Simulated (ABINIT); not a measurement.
The system is TiS2.

```
CELL_PARAMETERS angstrom
3.41200 0.00000 0.00000
-1.70600 2.95488 0.00000
0.00000 0.00000 5.69500
ATOMIC_POSITIONS crystal
Ti 0.00000 0.00000 0.00000
S 0.66667 0.33333 0.75000
S 0.33333 0.66667 0.25000
```

Base run:

| Quantity | Value |
| --- | --- |
| Program | ABINIT 10.8.3 (patched build) |
| Functional | PW91 |
| Potentials or basis | JTH PAW PBE v2.0 |
| Cutoff | 544 eV |
| k mesh | 9 × 9 × 5 |
| Occupations | fermi-dirac, width 0.05 eV |
| Spin | no spin polarisation |

Its results: band gap on the k mesh none (metal or under the smearing width); pressure 0.3 GPa; largest force 0.133 eV/Å.

Q: After a change of settings the same cell gave: band gap on the k mesh none (metal or under the smearing width); pressure 2.4 GPa; largest force 0.083 eV/Å. Which change was it?
A. functional from PW91 to revPBE
B. functional from PW91 to LDA; potentials or basis from JTH PAW PBE v2.0 to JTH PAW LDA v2.0
C. functional from PW91 to PBEsol; k mesh from 9 × 9 × 5 to 4 × 4 × 2
D. functional from PW91 to PBEsol; k mesh from 9 × 9 × 5 to 12 × 12 × 6

A: A.

revPBE binds less tightly than PW91, so the same cell stands under more pressure.

Caveats: the PAW data sets were made with another functional, which shifts forces and pressure a little.

Runs at the PBE level aren't shown here.

Run times: 7 timed runs behind this (inputs of 3 atoms) took 26 s to 2.6 min of wall time each (median 2 min), on one thread of Arm Neoverse V1. For example: PBEsol single point (3 runs), 26 s to 2.5 min each; revPBE band structure, 1.9 min; LDA band structure, 2 min; PW91 band structure, 2.6 min. The times give a sense of scale, and aren't a controlled comparison. The hosts were shared with other jobs.
